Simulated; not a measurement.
## Equation of state of MnSe

```
Mn Se
1.0
     0.00000    2.91000    2.91000
     2.91000    0.00000    2.91000
     2.91000    2.91000    0.00000
Mn Se
1 1
Direct
  0.00000 0.00000 0.00000
  0.75000 0.75000 0.75000
```

The cell is COD entry 1010117, as deposited and not checked against the literature; nothing was relaxed. It is an old determination, and later ones may differ.

Other magnetic orders may lie lower; this is the state that the run reached.

Levels of theory: DFT, PBE, all-electron LAPW, scalar-relativistic; DFT, PBE, PAW with the program's default frozen-core files, scalar-relativistic.

For LAPW: a Γ-centred 10×10×10 k mesh, Fermi–Dirac smearing of 0.03 eV, basis error target 0.5 meV/atom, spin-polarised from start moments Mn1 4 μB. PAW takes a cutoff of 420 eV at this cell. The runs share mesh, smearing and spin set-up. Plane-wave (PAW) pressures include the program's estimate of the Pulay term.

The cell above is scaled evenly, with fractional coordinates and shape held.

```
V/V(cell)  V (Å³/atom)  P, LAPW (GPa)  P, PAW (GPa)  moment, LAPW (μB)  free energy over the lowest listed, PAW (meV/atom)
   0.9600       23.656           4.78          4.76               4.81                                                34.7
   0.9800       24.149           3.82          3.79               4.87                                                21.6
   1.0000       24.642           2.88          2.86               4.92                                                11.3
   1.0200       25.135           1.82          1.80               4.94                                                 4.1
   1.0400       25.628           0.92          0.90               4.97                                                 0.0
```

Time and hardware: 10 timed runs behind this (inputs of 2 atoms) took 17 to 86 s of wall time each (median 53 s), on one thread (processor not recorded). The program was a development build.
